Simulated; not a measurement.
AlN: relaxation of cell and atoms with r2SCAN

AlN:

```xyz
2
Lattice="0.0000 2.1840 2.1840 2.1840 0.0000 2.1840 2.1840 2.1840 0.0000" Properties=species:S:1:pos:R:3 pbc="T T T"
Al    0.0000    0.0000    0.0000
N     1.0920    1.0920    1.0920
```

Measurements of this composition are mostly on another form, of space group No. 186.

| Item | Value |
| --- | --- |
| Program | unnamed code |
| Task | relaxation of cell and atoms |
| Functional | r2SCAN |
| Potentials or basis | all-electron LAPW, scalar-relativistic |
| Basis error allowed | 0.001 eV/atom |
| k mesh | 10 × 10 × 10 |
| Occupations | fermi-dirac, width 0.05 eV |
| Spin | no spin polarisation |

The relaxed volume is 10.43 Å³/atom, the relaxed cell is a = 3.090 Å, b = 3.090 Å, c = 3.090 Å, α = 60.00°, β = 60.00°, γ = 60.00° and the space group after relaxing (to 0.05 Å) is F-43m (No. 216). The energy gained by relaxing is 0.0 meV/atom, the ionic steps are 4 and the pressure after relaxing is 0.0 GPa. The band gap on the k mesh is 3.94 eV.

Final structure:
```
Al N
1.0
     0.00000    2.18504    2.18504
     2.18504    0.00000    2.18504
     2.18504    2.18504    0.00000
Al N
1 1
Direct
  0.00000 0.00000 0.00000
  0.25000 0.25000 0.25000
```

It took 27 s on 1 thread of Arm Neoverse V1, on a shared host, peak memory 0.29 GiB.

A k mesh can miss the band edges. r2SCAN opens gaps a little over a GGA but as a rule still falls short of measured ones.
